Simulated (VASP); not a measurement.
# Band gap by functional: assorted systems

VASP 6.6.1; each system has one starting cell and one k mesh. ENCUT: 520 eV.

Gap, path and mesh (eV):

| Functional | BN (R3m) | GaN (P6_3mc) | TlCl (Pm-3m) |
|---|---|---|---|
| PBE | 4.22 | 1.97 | 2.08 |
| Becke-Johnson (c = 1) | 4.74 | 2.47 | 2.50 |
| LAK | 4.90 | 2.79 | 2.76 |
| TASK | 5.80 | 3.66 | 3.87 |

Becke-Johnson (c = 1) above PBE for every system; LAK above PBE for every system; TASK above PBE for every system.

Direct gap, path and mesh (eV):

| Functional | BN (R3m) | GaN (P6_3mc) | TlCl (Pm-3m) |
|---|---|---|---|
| PBE | 4.70 | 1.97 | 2.08 |
| Becke-Johnson (c = 1) | 5.39 | 2.47 | 2.50 |
| LAK | 5.52 | 2.79 | 2.76 |
| TASK | 6.34 | 3.66 | 3.87 |

Becke-Johnson (c = 1) above PBE for every system; LAK above PBE for every system; TASK above PBE for every system.

Limits: Spin-orbit coupling is left out, which matters most with heavy elements.

## Input for BN under TASK

INCAR.step1:
```
SYSTEM = BN
PREC = Accurate ; ENCUT = 520
EDIFF = 1E-5 ; ISMEAR = 0
SIGMA = 0.02 ; LREAL = .False.
LASPH = .True. ; GGA_COMPAT = .False.
ALGO = Normal ; NELM = 150
ISIF = 2 ; LWAVE = .True.
LCHARG = .False. ; GGA = PE
NBANDS = 11 ; KPAR = 2
```

INCAR.step2:
```
SYSTEM = BN
PREC = Accurate ; ENCUT = 520
EDIFF = 1E-6 ; ISMEAR = 0
SIGMA = 0.02 ; LREAL = .False.
LASPH = .True. ; GGA_COMPAT = .False.
ALGO = Normal ; NELM = 300
ISIF = 0 ; LWAVE = .False.
LCHARG = .False. ; ISTART = 1
XC = TASK_X PW92_C ; NBANDS = 11
LMIXTAU = .True. ; KPAR = 2
```

KPOINTS:
```
k-points
0
Gamma
  10 10 10
```

KPOINTS_OPT:
```
path GLB1,BZGX,QFP1Z,LP
10
line-mode
reciprocal
 0.0000000000  0.0000000000  0.0000000000  G
 0.5000000000  0.0000000000  0.0000000000  L

 0.5000000000  0.0000000000  0.0000000000  L
 0.5000000000  0.1972419765 -0.1972419765  B1

 0.8027580235  0.5000000000  0.1972419765  B
 0.5000000000  0.5000000000  0.5000000000  Z

 0.5000000000  0.5000000000  0.5000000000  Z
 0.0000000000  0.0000000000  0.0000000000  G

[... 4 lines left out ...]
 0.5000000000  0.5000000000  0.0000000000  F

 0.5000000000  0.5000000000  0.0000000000  F
 0.6513790117  0.6513790117  0.1972419765  P1

 0.6513790117  0.6513790117  0.1972419765  P1
 0.5000000000  0.5000000000  0.5000000000  Z

 0.5000000000  0.0000000000  0.0000000000  L
 0.8027580235  0.3486209883  0.3486209883  P
```

POSCAR:
```
BN
1.0
    1.2511217832      0.7223354983      3.3729344033
   -1.2511217832      0.7223354983      3.3729344033
    0.0000000000     -1.4446709966      3.3729344033
N B
1 1
Direct
    0.6672382000      0.6672382000      0.6672382000
    0.0003288000      0.0003288000      0.0003288000
```

Commands (each step's output is kept before the next begins):
```
cat potpaw_PBE.64/N/POTCAR potpaw_PBE.64/B/POTCAR > POTCAR
cp INCAR.step1 INCAR
mpirun -np 2 vasp_std > vasp.out
cp INCAR.step2 INCAR
mpirun -np 2 vasp_std > vasp.out
```

Cost: 12 timed runs behind this (inputs of 2 to 4 atoms) took 16 s to 1.8 min of wall time each (median 54 s), on 2 to 4 MPI ranks of various AMD EPYC and Intel Xeon processors. The hosts were shared, so the times are rough.
